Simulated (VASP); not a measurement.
Crystal: TiMo.

```
Mo Ti
1.0
     1.59357   -2.36042    0.00000
     1.59357    2.36042    0.00000
     0.00000    0.00000    4.25072
Mo Ti
1 1
Cartesian
  0.0000 0.0000 0.0000
  1.5936 0.0000 2.1254
```

The cell comes from a database or a generator and needn't be the stable form of this composition.

| Item | Value |
| --- | --- |
| Program | VASP 6.6.1 |
| Task | single point |
| Functional | PBEsol |
| Potentials or basis | VASP PAW PBE potentials, release 64 (Mo_sv, Ti_sv) |
| Cutoff | 520 eV |
| k mesh | 10 × 10 × 6 |
| Occupations | fermi-dirac, width 0.05 eV |
| Spin | no spin polarisation |

On this cell: pressure -6.5 GPa; largest force under 0.003 eV/Å; band gap on the k mesh none (metal or under the smearing width).

The same run follows on a disturbed copy (atoms moved at random, drawn with an rms of 0.05 Å):

```
Mo Ti
1.0
     1.59357   -2.36042    0.00000
     1.59357    2.36042    0.00000
     0.00000    0.00000    4.25072
Mo Ti
1 1
Direct
  0.00842 0.00481 0.00563
  0.50073 0.49163 0.49888
```

Q: What does the disturbed cell give?

A: The energy (extrapolated to zero smearing) moves by +2.8 meV/atom; pressure -6.5 GPa; largest force 0.252 eV/Å; band gap on the k mesh none (metal or under the smearing width).

Forces in eV/Å, atoms in the order of the input:
```
Mo  -0.200 -0.039 -0.148
Ti   0.200  0.039  0.148
```

Stress tensor (GPa, compression positive):
```
-6.48 -0.02  0.05
-0.02 -7.54  0.02
 0.05  0.02 -5.37
```

Caveats: the PAW data sets were made with another functional, which shifts forces and pressure a little.

Of two timed runs behind this (PBEsol single point; inputs of 2 atoms), the shorter needed 50 s of wall time and the longer 1.8 min, on one MPI rank of Intel Xeon Platinum 8488C (Sapphire Rapids). Launch command: `mpirun -np 1 vasp_std > vasp.out`. The hosts were shared, so the times are rough.
